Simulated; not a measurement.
**What DFT gives for K₂TeCl₆**

```xyz
9
Lattice="0.0000 7.1256 0.0000 7.1256 0.0000 0.0000 3.5628 3.5628 -5.0386" Properties=species:S:1:pos:R:3 pbc="T T T"
Te    0.0000    0.0000    0.0000
K     7.1256    3.5628   -2.5193
K     3.5628    7.1256   -2.5193
Cl    3.5628    3.5628   -2.5193
Cl    7.1256    7.1256   -2.5193
Cl    1.7885    1.7885    0.0000
Cl    5.3371    1.7885    0.0000
Cl    5.3371    5.3371    0.0000
Cl    1.7885    5.3371    0.0000
```

Method: PBE, no spin polarisation; PAW, plane waves to 420 eV, 5×5×5 Γ-centred mesh, fermi-dirac occupations (width 0.0258 eV), atoms fixed.

**Question.** Metal or insulator? Give the gap.

**Answer.** The gap is 2.46 eV, indirect (the least direct gap found is 2.74 eV).

**Question.** Which orbitals make up the band edges?

**Answer.** Within 0.7 eV of the edges, the states project mainly on Cl p (81 %) and Te s (18 %) below the gap and on Te p (54 %) and Cl p (38 %) above it.

**Question.** What is the formation energy?

**Answer.** -1.27 eV an atom against the elements' usual phases (free molecules for gases, crystals otherwise, with no correction for O₂ or N₂), so it is bound against them; other compounds may still compete. Relaxing would lower it.

**Question.** What do density and ELF say about some of the short contacts?

**Answer.** Te–Cl at 2.52 Å: least valence density 0.50 e/Å³ and ELF 0.48 there. K–Cl at 3.56 Å: least valence density 0.03 e/Å³ and ELF 0.01 there, so no covalent bond. These are pseudo-fields; inside the PAW spheres they differ from the all-electron ones.

**Question.** Is the cell too large or too small?

**Answer.** The pressure is 2.0 GPa (compression positive), so with the atoms held at these fractions the cell would first expand.

Origin: a database entry at a rescaled volume. Caveats: no spin-orbit coupling, which can shift this gap by tenths of an eV.

Time and hardware: the run behind this (9 atoms in its input) took 38 s of wall time on one thread (processor not recorded). The program was a development build.
